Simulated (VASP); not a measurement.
Crystal: BW2.

```
W B
1.0
    -2.78400    2.78400    2.37200
     2.78400   -2.78400    2.37200
     2.78400    2.78400   -2.37200
W B
4 2
Cartesian
  0.9421 1.8419 2.3720
  1.8419 -0.9421 2.3720
  1.8419 0.9421 0.0000
  0.9421 3.7261 0.0000
  0.0000 0.0000 3.5580
  0.0000 0.0000 1.1860
```

Program: VASP 6.6.1. Alike in all runs: task band structure; no spin polarisation; cell as given; k mesh 5 × 5 × 5; cutoff (eV) 520; smearing fermi-dirac 0.05 eV.

Q: Order these runs on this cell by their pressure, lowest first.
A. level AM05; potentials or basis VASP PAW PBE potentials, release 64 (W_sv, B); further INCAR settings ALGO = Fast; EDIFF = 1e-06
B. level r2SCAN; potentials or basis VASP PAW PBE potentials, release 64 (W_sv, B); further INCAR settings ALGO = Normal; EDIFF = 1e-06
C. level PBE; potentials or basis VASP PAW PBE potentials, release 64 (W_sv, B); further INCAR settings ALGO = Fast; EDIFF = 1e-06
D. level RPBE; potentials or basis VASP PAW PBE potentials, release 64 (W_sv, B); further INCAR settings ALGO = Fast; EDIFF = 1e-06
E. level LDA; potentials or basis VASP PAW LDA potentials, release 64 (W_sv, B); further INCAR settings ALGO = Fast; EDIFF = 1e-06

A: E (-7.4 GPa), A (-4.6 GPa), B (1.3 GPa), C (5.4 GPa), D (9.3 GPa).

Caveats: the PAW data sets were made with another functional, which shifts forces and pressure a little (some runs).

Wall time of the runs with 6 atoms in the input: AM05 band structure, 3.4 min; LDA band structure, 3.5 min; RPBE band structure, 3.5 min; PBE band structure, 5.9 min; r2SCAN band structure, 16 min. They ran on one MPI rank of Intel Xeon Platinum 8488C (Sapphire Rapids). Launch command: `mpirun -np 1 vasp_std > vasp.out`. Each time covers all that its run computed. The hosts were shared with other jobs, which can slow a run.
